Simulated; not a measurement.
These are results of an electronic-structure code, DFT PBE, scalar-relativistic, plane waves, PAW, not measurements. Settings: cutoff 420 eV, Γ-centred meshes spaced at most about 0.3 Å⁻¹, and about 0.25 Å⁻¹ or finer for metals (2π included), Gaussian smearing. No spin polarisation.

These are static total energies at zero pressure.

**Question.** Which of these relaxed structures of HfSi2 is the lowest in energy?
A.

```cif
data_structure
_symmetry_space_group_name_H-M 'Fd-3m:1'
_symmetry_Int_Tables_number 227
_cell_length_a 7.1675
_cell_length_b 7.1675
_cell_length_c 7.1675
_cell_angle_alpha 90.000
_cell_angle_beta 90.000
_cell_angle_gamma 90.000
_cell_volume 368.22
loop_
_atom_site_label
_atom_site_type_symbol
_atom_site_symmetry_multiplicity
_atom_site_Wyckoff_symbol
_atom_site_fract_x
_atom_site_fract_y
_atom_site_fract_z
_atom_site_occupancy
Hf1 Hf 8 b 0.00000 0.00000 0.50000 1
Si1 Si 16 c 0.12500 0.12500 0.12500 1
```

B.

```cif
data_structure
_symmetry_space_group_name_H-M 'I4_1/amd:1'
_symmetry_Int_Tables_number 141
_cell_length_a 3.5911
_cell_length_b 3.5911
_cell_length_c 15.8812
_cell_angle_alpha 90.000
_cell_angle_beta 90.000
_cell_angle_gamma 90.000
_cell_volume 204.80
loop_
_atom_site_label
_atom_site_type_symbol
_atom_site_symmetry_multiplicity
_atom_site_Wyckoff_symbol
_atom_site_fract_x
_atom_site_fract_y
_atom_site_fract_z
_atom_site_occupancy
Hf1 Hf 4 a 0.00000 0.00000 0.00000 1
Si1 Si 8 e 0.00000 0.00000 0.42248 1
```

C.

```cif
data_structure
_symmetry_space_group_name_H-M 'R-3m:H'
_symmetry_Int_Tables_number 166
_cell_length_a 3.6414
_cell_length_b 3.6414
_cell_length_c 13.8294
_cell_angle_alpha 90.000
_cell_angle_beta 90.000
_cell_angle_gamma 120.000
_cell_volume 158.81
loop_
_atom_site_label
_atom_site_type_symbol
_atom_site_symmetry_multiplicity
_atom_site_Wyckoff_symbol
_atom_site_fract_x
_atom_site_fract_y
_atom_site_fract_z
_atom_site_occupancy
Hf1 Hf 3 a 0.00000 0.00000 0.00000 1
Si1 Si 6 c 0.33333 0.66667 0.87345 1
```

D.

```cif
data_structure
_symmetry_space_group_name_H-M 'Immm'
_symmetry_Int_Tables_number 71
_cell_length_a 3.7585
_cell_length_b 5.1517
_cell_length_c 6.1648
_cell_angle_alpha 90.000
_cell_angle_beta 90.000
_cell_angle_gamma 90.000
_cell_volume 119.37
loop_
_atom_site_label
_atom_site_type_symbol
_atom_site_symmetry_multiplicity
_atom_site_Wyckoff_symbol
_atom_site_fract_x
_atom_site_fract_y
_atom_site_fract_z
_atom_site_occupancy
Hf1 Hf 2 a 0.00000 0.00000 0.00000 1
Si1 Si 4 j 0.50000 0.00000 0.68664 1
```

**Answer.** C. The next of these, B, lies 258 meV/atom higher. Forms: C R-3m; B ThSi2 type, I4_1/amd; A cubic Laves (C15) type, Fd-3m; D Immm. Counting Si atoms around Hf (those within 1.25 times the shortest such distance or 1.15 times the sum of covalent radii; a plus sign parts nearer from farther groups): C has Hf 8; B has Hf 8+4; A has Hf 12; D has Hf 8. C holds Si–Si nets (shortest 2.38 Å); B holds Si–Si bonds in all directions (shortest 2.34 Å); A holds Si–Si bonds in all directions (shortest 2.53 Å); D holds Si–Si pairs (shortest 2.30 Å). All come from invented guesses. The lowest form computed isn't among them: it has space group Cmcm (No. 63), 16.4 Å³/atom, is reached from a cell as deposited in COD and lies 125 meV/atom below the best shown.

Spin–orbit coupling, which can matter for Hf, is left out. Cells relaxed within their symmetry can be saddle points. Some types were kept out of the candidates beforehand, so the set may lack a known form.
